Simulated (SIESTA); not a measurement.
Crystal: K2Se.

```
Se K
1.0
     0.00000    3.83800    3.83800
     3.83800    0.00000    3.83800
     3.83800    3.83800    0.00000
Se K
1 2
Direct
  0.00000 0.00000 0.00000
  0.75000 0.75000 0.75000
  0.25000 0.25000 0.25000
```

| Property | Result |
| --- | --- |
| Program | SIESTA 5.4.2 |
| Task | single point |
| Functional | PBE |
| Potentials or basis | PseudoDojo 0.4 standard (PBE files) |
| Basis | DZP (energy shift 0.002 Ry; d shell added on K) |
| Grid cutoff | 800 Ry |
| Energy shift | 0.002 Ry |
| k mesh | 6 × 6 × 6 |
| Occupations | fermi-dirac, width 0.05 eV |
| Spin | no spin polarisation |

On this cell: pressure 0.7 GPa; largest force zero by symmetry; band gap on the k mesh 2.21 eV, indirect (least direct gap 2.34 eV).

The same run follows on a disturbed copy (atoms moved at random, drawn with an rms of 0.05 Å):

```
CELL_PARAMETERS angstrom
0.00000 3.83800 3.83800
3.83800 0.00000 3.83800
3.83800 3.83800 0.00000
ATOMIC_POSITIONS crystal
Se 0.00020 0.99387 0.00734
K 0.75142 0.74938 0.75525
K 0.24767 0.26115 0.24278
```

Question: What changes?

Answer: The energy moves by +2.0 meV/atom; pressure 0.7 GPa; largest force 0.136 eV/Å; band gap on the k mesh 2.20 eV, indirect (least direct gap 2.32 eV).

Forces on the atoms (eV/Å):
```
Se   0.037 -0.079  0.094
K   -0.016 -0.029 -0.013
K   -0.022  0.107 -0.081
```

Stress tensor (GPa, compression positive):
```
 0.68 -0.07  0.15
-0.07  0.68 -0.01
 0.15 -0.01  0.67
```

Caveats: semicore shells carry a single zeta, which can move pressures by several GPa and volumes by a few percent; the basis of atomic orbitals isn't converged, which shifts pressures, moduli and gaps.

A k mesh can miss the band edges.

Cost: of two timed runs behind this (PBE single point; inputs of 3 atoms), the shorter took 54 s of wall time and the longer 58 s, on one thread of Arm Neoverse V1. Launch command of the longer: `siesta < K2Se.fdf > K2Se.out 2>&1`. The hosts were shared with other jobs.
